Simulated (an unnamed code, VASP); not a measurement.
HfN: VASP and the unnamed code over several settings

```xyz
2
Lattice="0.0000 2.4548 2.4548 2.4548 0.0000 2.4548 2.4548 2.4548 0.0000" Properties=species:S:1:pos:R:3 pbc="T T T"
Hf    0.0000    0.0000    0.0000
N     1.2274    1.2274    1.2274
```

The cell comes from a database or a generator and needn't be the stable form of this composition.

Single points on this cell with VASP 6.6.1 and the unnamed code. Each row is one pair of runs. Alike in all rows: spin: off; k mesh: 9 × 9 × 9; the unnamed code's potentials, cutoff: unnamed-code PAW, 420 eV.

```csv
level,smearing,"VASP's potentials, cutoff","gap on the k mesh at the Fermi level (eV), VASP","gap on the k mesh at the Fermi level (eV), the unnamed code","pressure (GPa), VASP","pressure (GPa), the unnamed code"
PBE,"fermi-dirac, width 0.05 eV","VASP PAW PBE potentials, release 64 (Hf_pv, N), 520 eV",?,none,?,0.7
PBE,"gaussian, width 0.1 eV","VASP PAW PBE potentials, release 64 (Hf_sv_GW, N_GW), 550 eV",none,none,1.0,0.7
PBEsol,"fermi-dirac, width 0.05 eV","VASP PAW PBE potentials, release 64 (Hf_pv, N), 520 eV",none,none,-5.9,-5.0
```

Task: Fill in what VASP gave in row 1.

Result: gap on the k mesh at the Fermi level (eV): none; pressure (GPa): -0.3.

A gap of «none» marks a metal or a gap that the smearing closes.

Caveats: the PAW data sets were made with another functional, which shifts forces and pressure a little (VASP); the pressure holds a Pulay correction of +0.4 GPa for the finite cutoff (unnamed code); the PAW data sets come from PBE, with cores solved anew for the run's functional, which leaves a small shift of forces and pressure (unnamed code).

The runs don't all hold the same shells in valence.

Wall times: PBE single point in the unnamed code (2 runs), 0.9 to 1.3 s each on 2 threads; PBEsol single point in the unnamed code, 2.7 s on one thread. They ran on various Arm Neoverse and Intel Xeon processors. The hosts were shared with other jobs. The unnamed code was a development build.
